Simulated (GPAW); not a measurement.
# MgS (P6_3mc) in GPAW: settings compared

One crystal, MgS, is run at these levels: r2SCAN, TB-mBJ; tasks: band structure, equation of state, single point.

Everything below comes from runs of GPAW 26.7.0. Logs are shortened: lines on timing, memory, paths and dates and some standing lists are left out, and cuts for length are marked. The log counts tension as positive stress, the text compression.

### 1 The crystal as given

The structure is hexagonal, space group P6_3mc (No. 186). The conventional cell has a = 4.035 Å, b = 4.035 Å, c = 6.432 Å, α = 90.00°, β = 90.00°, γ = 120.00°. S (site symmetry 3m) is surrounded by 4 Mg at 2.45 to 2.47 Å. Mg (site symmetry 3m) has 4 S at 2.45 to 2.47 Å as nearest neighbours.

The cell comes from a database or a generator and needn't be the stable form of this composition.

### 2 Band structure, r2SCAN

File run.py:

```python
from ase import Atoms
from ase.dft.bandgap import bandgap
from ase.io import write
from ase.units import GPa
from gpaw import GPAW, PW

atoms = Atoms(['S', 'S', 'Mg', 'Mg'],
              cell=[[4.0346224068, 0.0, 0.0],
                    [-2.0173112034, 3.494085499, 0.0],
                    [0.0, 0.0, 6.43229418]],
              scaled_positions=[[0.6666666667, 0.3333333333, 0.87924415],
                                [0.3333333333, 0.6666666667, 0.37924415],
                                [0.3333333333, 0.6666666667, 0.99575485],
                                [0.6666666667, 0.3333333333, 0.49575485]],
              pbc=True)

calc = GPAW(mode=PW(800),
            xc='MGGA_X_R2SCAN+MGGA_C_R2SCAN',
            kpts={'size': (5, 5, 3), 'gamma': True},
            occupations={'name': 'fermi-dirac', 'width': 0.05},
            nbands=28,
            convergence={'density': 1e-05, 'energy': 1e-05},
            maxiter=150,
            txt='gpaw.txt')
atoms.calc = calc
energy = atoms.get_potential_energy()
forces = atoms.get_forces()
stress = atoms.get_stress()
calc.write('gs.gpw')
write('result.traj', atoms)
print(f'Energy: {energy:.6f} eV')
print('Forces (eV/A):')
print(forces.round(4))
print('Stress (GPa):', (stress / GPa).round(3))
print('Fermi level:', round(calc.get_fermi_level(), 4), 'eV')
print(f'Gap: {bandgap(calc)[0]:.4f} eV, direct: {bandgap(calc, direct=True)[0]:.4f} eV')

path = atoms.cell.bandpath('GMKGALHA,LM,KH', npoints=80, eps=1e-4)
bs_calc = calc.fixed_density(kpts=path, symmetry='off', nbands=46,
                             convergence={'bands': 'CBM+6.0', 'eigenstates': 1e-6}, txt='bands.txt')
bs = bs_calc.band_structure()
bs.write('bs.json')
print(f'Gap on the path: {bandgap(bs_calc)[0]:.4f} eV')
```

Potentials or basis: GPAW PAW data sets (gpaw-data 1.2.1), pw.

The run is started by

```console
OMP_NUM_THREADS=1 python run.py
```

gpaw.txt:

```text
__  _  _
 | _ |_)|_||  |
 |__||  | ||/\| - 26.7.0

Input parameters:
  mode=PW(ecut=800.0),
  convergence={'density': 1e-05, 'energy': 1e-05},
  kpts=MonkhorstPack(size=(5, 5, 3), gamma=True),
  maxiter=150,
  nbands=28,
  occupations=Occupations(name='fermi-dirac', width=0.05),
  xc=XC(name='MGGA_X_R2SCAN+MGGA_C_R2SCAN')

Diagonalizing LCAO Hamiltonian
Converting LCAO to pw mode

        Mg
            S

            Mg
        S

Atoms  # Å, Bohr magnetons
|   | symbol |         x |        y |        z |    initial magnetic moments |
|---|--------|-----------|----------|----------|-----------------------------|
| 0 |      S |  2.017311 | 1.164695 | 5.655557 | ( 0.0000,  0.0000,  0.0000) |
| 1 |      S | -0.000000 | 2.329390 | 2.439410 | ( 0.0000,  0.0000,  0.0000) |
| 2 |     Mg | -0.000000 | 2.329390 | 6.404988 | ( 0.0000,  0.0000,  0.0000) |
| 3 |     Mg |  2.017311 | 1.164695 | 3.188841 | ( 0.0000,  0.0000,  0.0000) |

Unit cell  # Å
| periodic |         x |        y |        z |  lengths |     angles |
|----------|-----------|----------|----------|----------|------------|
|      yes |  4.034622 | 0.000000 | 0.000000 | 4.034622 |  90.000000 |
|      yes | -2.017311 | 3.494085 | 0.000000 | 4.034622 |  90.000000 |
|      yes |  0.000000 | 0.000000 | 6.432294 | 6.432294 | 120.000000 |

Number of symmetries: 6
Symmetry operations  # r_c * U_cc + t_c -> r_c
|   | kind |            matrix            |
|---|------|------------------------------|
| 0 |  σ   |  1, 1, 0,  0,-1, 0,  0, 0, 1 |
| 1 |  E   |  1, 0, 0,  0, 1, 0,  0, 0, 1 |
| 2 |  C3  |  0, 1, 0, -1,-1, 0,  0, 0, 1 |
| 3 |  σ   |  0,-1, 0, -1, 0, 0,  0, 0, 1 |
| 4 |  σ   | -1, 0, 0,  1, 1, 0,  0, 0, 1 |
| 5 |  C3  | -1,-1, 0,  1, 0, 0,  0, 0, 1 |

BZ-sampling:
  Number of BZ points: 75
  Number of IBZ points: 12

  Monkhorst-Pack size: [5, 5, 3]
  Monkhorst-Pack shift: [0, 0, 0]

K-points  # in reciprocal-cell coordinates
|     |                                coordinates |     weight |
|-----|--------------------------------------------|------------|
|   0 | (  0.00000000,   0.00000000,   0.00000000) | 0.01333333 |
|   1 | (  0.00000000,   0.00000000,   0.33333333) | 0.02666667 |
|   2 | (  0.20000000,   0.00000000,  -0.33333333) | 0.08000000 |
|   3 | (  0.20000000,   0.00000000,   0.00000000) | 0.08000000 |
|   4 | (  0.20000000,   0.00000000,   0.33333333) | 0.08000000 |
|   5 | (  0.40000000,  -0.20000000,   0.00000000) | 0.08000000 |
|   6 | (  0.40000000,  -0.20000000,   0.33333333) | 0.16000000 |
|   7 | (  0.40000000,   0.00000000,  -0.33333333) | 0.08000000 |
|   8 | (  0.40000000,   0.00000000,   0.00000000) | 0.08000000 |
|   9 | (  0.40000000,   0.00000000,   0.33333333) | 0.08000000 |
| ... |                                            |            |
|  11 | (  0.40000000,   0.40000000,   0.33333333) | 0.16000000 |

Plane wave coefficients: 4685
Cutoff: 800.0 eV

Spin-components: 1 (collinear spins)
Bands:           28
Projectors:      20
Spin-degeneracy: 2
Datatype:        complex128

Parallelization:
  kpt:    1
  domain: 1
  band:   1

Density:
  Valence electrons: 32.0
  Components: 1
  Grid points: [27 27 42]
  Charge: 0.0  # |e|

Potential:
  Grid points: [27 27 42]

species:
  S:
    name:    Sulfur
    Z:       16.0
    valence: 6
    core:    10
    charge:  0.0  # [|e|]
    compensation charges:
      type: gauss
      rc: 0.24  # [Å]
      lmax: 2
    cutoffs:
      filter: 1.77  # [Å]
      core: 1.66  # [Å]
    projectors
    | kind |    occ | energy [eV] | rcut [Å] |
    |------|--------|-------------|----------|
    |   3s |  2.000 |     -17.254 |    0.974 |
    |   3p |  4.000 |      -7.008 |    0.979 |
    |    s |        |       9.957 |    0.974 |
    |    p |        |      20.203 |    0.979 |
    |    d |        |       0.000 |    0.900 |

    Using partial waves for S as LCAO basis

  Mg:
    name:    Magnesium
    Z:       12.0
    valence: 10
    core:    2
    charge:  0.0  # [|e|]
    compensation charges:
      type: gauss
      rc: 0.33  # [Å]
      lmax: 2
    cutoffs:
      filter: 1.86  # [Å]
      core: 0.54  # [Å]
    projectors
    | kind |    occ | energy [eV] | rcut [Å] |
    |------|--------|-------------|----------|
    |   2s |  2.000 |     -79.840 |    1.090 |
    |   3s |  2.000 |      -4.705 |    1.090 |
    |   2p |  6.000 |     -46.613 |    1.085 |
    |   3p |  0.000 |      -1.330 |    1.085 |
    |    d |        |       0.000 |    1.037 |

    Using partial waves for Mg as LCAO basis

Reference energy: -32614.529572  # eV

eigensolver:
  PPCG
  Converge bands: occupied
  niter=2

density mixing:
  MSR1-Mixer
  Pratt-step length: 0.05
  Maximum mixing coefficient: 0.75
  Old densities: 10
  SVD Regularization: 0.005
  Good broyden scale: 1.0
  Trust region scale: 1.0
  Backstep threshold: 4.0
  History deletion threshold: 6.0
  Fourier metric: weight=20.0, sigma=0.015

occupation numbers:
  Fermi-Dirac:
    width: 0.0500  # eV

poisson solver:
  ecut: 6400.0  # eV

xc functional:
  name: MGGA_X_R2SCAN+MGGA_C_R2SCAN with 2 nearest neighbor stencil

convergence criteria:
[... 6 lines left out ...]
|iter     | |      energy | eigst |  dens |
|---------|-|-------------|-------|-------|
|iter:   1| |  -36.502114 | +0.13 |       |
|iter:   2| |  -31.089162 | -1.41 | -1.09 |
|iter:   3| | -188.484124 | +0.23 | -1.09 |
|iter:   4| |  -32.281245 | +0.74 | -0.02 |
|iter:   5| |  -30.706503 | -1.03 | -1.40 |
|iter:   6| |  -30.718780 | -2.59 | -1.90 |
|iter:   7| |  -30.719318 | -3.94 | -2.69 |
|iter:   8| |  -30.719318 | -5.48 | -3.54 |
|iter:   9| |  -30.719319c| -6.53 | -3.96 |
|iter:  10| |  -30.719320c| -7.20 | -4.27 |
|iter:  11| |  -30.719320c| -7.41c| -4.97 |
|iter:  12| |  -30.719320c| -8.38c| -5.69c|

Converged in 12 steps
Energy contributions relative to reference atoms: (reference = -32614.529572)

Energy contributions:
  Kinetic:          21.000366
  Coulomb:         -18.028351
  Zero:             -0.130237
  External:          0.000000
  Xc:              -33.561097
  Entropy:          -0.000000
  Spinorbit:         0.000000
  ----------------------------
  Free energy:     -30.719320
  Extrapolated:    -30.719320

dipole moment: (0.000001, 0.000000, 12.389492)  # |e|*Ang

Fermi level: 4.668
Eigenvalues  # (at kpt = [0.000, 0.000, 0.000])
| band index |      eig [eV] | occ [0-2] |
|------------|---------------|-----------|
|          0 |       -75.192 |     2.000 |
|        ... |               |           |
|          8 |       -10.267 |     2.000 |
|          9 |        -9.522 |     2.000 |
|         10 |        -1.621 |     2.000 |
|         11 |         1.026 |     2.000 |
|         12 |         1.026 |     2.000 |
|         13 |         1.449 |     2.000 |
[... 8 lines left out ...]
|         22 |        10.738 |     0.000 |
|         23 |        11.447 |     0.000 |
|        ... |               |           |
|         27 |        13.726 |     0.000 |

Gap: 4.116 eV
Transition (v -> c):
  (s=0, k=0, n=15, [0.00, 0.00, 0.00]) -> (s=0, k=0, n=16, [0.00, 0.00, 0.00])
No difference between direct/indirect transitions

Forces  # eV/Ang
|        x |       y |        z |
|----------|---------|----------|
| -0.00000 | 0.00000 | -0.05435 |  # S    0
|  0.00000 | 0.00000 | -0.05436 |  # S    1
| -0.00000 | 0.00000 |  0.05339 |  # Mg   2
|  0.00000 | 0.00000 |  0.05336 |  # Mg   3

Stress tensor  # eV/Ang^3
|         x |         y |         z |
|-----------|-----------|-----------|
| -0.001206 | -0.000000 | -0.000000 |
| -0.000000 | -0.001206 |  0.000000 |
| -0.000000 |  0.000000 |  0.000116 |

# Writing to gs.gpw (mode='')
```

Wall time 9.2 min (1 thread of Arm Neoverse V2, shared host); peak memory 0.67 GiB.

Results:

```yaml
Free_energy: -30.7193 eV
Pressure: 0.1 GPa
Largest_force: 0.054 eV/Å
Band_gap_on_the_k_mesh: 4.12 eV, direct
Band_gap_along_the_path: 4.12 eV, direct
```

Forces on the atoms (eV/Å):
```
S    0.000  0.000 -0.054
S    0.000  0.000 -0.054
Mg   0.000  0.000  0.053
Mg   0.000  0.000  0.053
```

Levels at the corners of the path, in eV from the valence-band top:
```csv
point,band 13,band 14,band 15,band 16,band 17,band 18,band 19,band 20
Γ,-0.59,-0.17,-0.17,0.00,4.12,5.37,8.07,8.07
M,-1.89,-1.27,-0.93,-0.48,5.26,5.69,6.44,8.04
K,-2.26,-1.39,-1.35,-1.35,5.27,7.51,8.00,8.00
Γ,-0.59,-0.17,-0.17,0.00,4.12,5.37,8.07,8.07
A,-0.39,-0.39,-0.39,-0.39,5.58,5.58,8.21,8.21
L,-0.91,-0.91,-0.81,-0.81,5.17,5.17,6.91,6.91
H,-2.03,-2.03,-0.53,-0.53,6.41,6.41,6.86,6.86
A,-0.39,-0.39,-0.39,-0.39,5.58,5.58,8.21,8.21
L,-0.91,-0.91,-0.81,-0.81,5.17,5.17,6.91,6.91
M,-1.89,-1.27,-0.93,-0.48,5.26,5.69,6.44,8.04
K,-2.26,-1.39,-1.35,-1.35,5.27,7.51,8.00,8.00
H,-2.03,-2.03,-0.53,-0.53,6.41,6.41,6.86,6.86
```

Caveat: the PAW data sets were made with another functional, which shifts forces and pressure a little. r2SCAN opens gaps a little over a GGA but as a rule still falls short of measured ones.

### 3 Equation of state, r2SCAN

File run.py:

```python
from ase import Atoms
from ase.eos import EquationOfState
from ase.io import Trajectory
from ase.units import GPa
from gpaw import GPAW, PW

atoms = Atoms(['S', 'S', 'Mg', 'Mg'],
              cell=[[4.0346224068, 0.0, 0.0],
                    [-2.0173112034, 3.494085499, 0.0],
                    [0.0, 0.0, 6.43229418]],
              scaled_positions=[[0.6666666667, 0.3333333333, 0.87924415],
                                [0.3333333333, 0.6666666667, 0.37924415],
                                [0.3333333333, 0.6666666667, 0.99575485],
                                [0.6666666667, 0.3333333333, 0.49575485]],
              pbc=True)

traj = Trajectory('eos.traj', 'w')
volumes, energies = [], []
for x in [0.94, 0.96, 0.98, 1.0, 1.02, 1.04, 1.06]:
    a = atoms.copy()
    a.set_cell(atoms.cell * x**(1 / 3), scale_atoms=True)
    calc = GPAW(mode=PW(800),
                xc='MGGA_X_R2SCAN+MGGA_C_R2SCAN',
                kpts={'size': (5, 5, 3), 'gamma': True},
                occupations={'name': 'fermi-dirac', 'width': 0.05},
                nbands=28,
                convergence={'density': 1e-05, 'energy': 1e-05},
                maxiter=150,
                txt=f'eos-{x:.2f}.txt')
    a.calc = calc
    energies.append(a.get_potential_energy(force_consistent=True))
    volumes.append(a.get_volume())
    p = -a.get_stress()[:3].mean() / GPa
    calc.write(f'eos-{x:.2f}.gpw')
    traj.write(a)
    print(f'{x:.2f} {volumes[-1]:10.4f} A^3 {energies[-1]:14.6f} eV {p:9.3f} GPa', flush=True)

v0, e0, B = EquationOfState(volumes, energies, eos='birchmurnaghan').fit()
print(f'V0 = {v0:.4f} A^3, E0 = {e0:.6f} eV, B0 = {B / GPa:.2f} GPa')
```

Potentials or basis: GPAW PAW data sets (gpaw-data 1.2.1), pw.

The run is started by

```console
OMP_NUM_THREADS=1 python run.py
```

It took 10 min on 1 thread of Arm Neoverse V2, shared host; peak memory 0.75 GiB.

Results (log left out):

```
Equilibrium volume                        : 22.73 Å³/atom (rough: see the caveat)
Bulk modulus at fixed shape and positions : 60 GPa (rough)
```

Energy against volume, from the lowest point:
| volume (Å³/atom) | energy (meV/atom) |
| --- | --- |
| 21.309 | 18.33 |
| 21.763 | 8.17 |
| 22.216 | 2.20 |
| 22.670 | 0.00 |
| 23.123 | 1.19 |
| 23.576 | 5.51 |
| 24.030 | 12.62 |

Caveat: the cell was scaled at fixed shape and fractional positions, which overstates the stiffness of a crystal with free parameters, most of all of layers and chains; the PAW data sets were made with another functional, which shifts forces and pressure a little.

### 4 Single point, TB-mBJ

File run.py:

```python
from ase import Atoms
from ase.dft.bandgap import bandgap
from ase.io import write
from gpaw import GPAW, PW

atoms = Atoms(['S', 'S', 'Mg', 'Mg'],
              cell=[[4.0346224068, 0.0, 0.0],
                    [-2.0173112034, 3.494085499, 0.0],
                    [0.0, 0.0, 6.43229418]],
              scaled_positions=[[0.6666666667, 0.3333333333, 0.87924415],
                                [0.3333333333, 0.6666666667, 0.37924415],
                                [0.3333333333, 0.6666666667, 0.99575485],
                                [0.6666666667, 0.3333333333, 0.49575485]],
              pbc=True)

calc = GPAW(mode=PW(800),
            xc='TB09',
            kpts={'size': (6, 6, 4), 'gamma': True},
            occupations={'name': 'fermi-dirac', 'width': 0.05},
            nbands=28,
            convergence={'density': 1e-05, 'energy': 1e-05},
            eigensolver='cg',
            maxiter=150,
            txt='gpaw.txt')
atoms.calc = calc
energy = atoms.get_potential_energy()
calc.write('gs.gpw')
write('result.traj', atoms)
print('Fermi level:', round(calc.get_fermi_level(), 4), 'eV')
print(f'Gap: {bandgap(calc)[0]:.4f} eV, direct: {bandgap(calc, direct=True)[0]:.4f} eV')
```

Potentials or basis: GPAW PAW data sets for LDA (gpaw-data 1.2.1), pw.

The run is started by

```console
OMP_NUM_THREADS=1 python run.py
```

Wall time 3.1 min (1 thread of Arm Neoverse V2, shared host); peak memory 0.32 GiB.

The run converged. Its results:

```
Band gap on the k mesh : 5.04 eV, direct
```

Levels at points of the mesh, in eV from the valence-band top:
```
           k point  band 14  band 15  band 16  band 17  band 18  band 19
(0.00, 0.00, 0.00)    -0.16    -0.16     0.00     5.04     5.98     8.37
(0.00, 0.00, 0.50)    -0.36    -0.36    -0.36     6.28     6.28     8.48
(0.50, 0.50, 0.00)    -1.11    -0.77    -0.44     5.91     6.39     6.98
(0.50, 0.50, 0.50)    -0.80    -0.70    -0.70     5.91     5.91     7.27
```

Caveat: a model potential gives levels but no total energy; the PAW data sets were made with another functional, which shifts forces and pressure a little.

### 5 The runs side by side

| task | level | potentials or basis | k mesh | band path | band points | gap on the mesh (eV) |
| --- | --- | --- | --- | --- | --- | --- |
| band structure | r2SCAN | GPAW PAW data sets (gpaw-data 1.2.1), pw | 5 × 5 × 3 | GMKGALHA,LM,KH | 80 | 4.12 |
| equation of state | r2SCAN | GPAW PAW data sets (gpaw-data 1.2.1), pw | 5 × 5 × 3 | - | - | - |
| single point | TB-mBJ | GPAW PAW data sets for LDA (gpaw-data 1.2.1), pw | 6 × 6 × 4 | - | - | 5.04 |

Alike in all rows: no spin polarisation; cell as given; cutoff (eV) 800; smearing fermi-dirac 0.05 eV.

Caveats: the PAW data sets were made with another functional, which shifts forces and pressure a little; the cell was scaled at fixed shape and fractional positions, which overstates the stiffness of a crystal with free parameters, most of all of layers and chains (some runs); a model potential gives levels but no total energy (some runs).

Absolute energies hang on the potentials; compare differences alone.
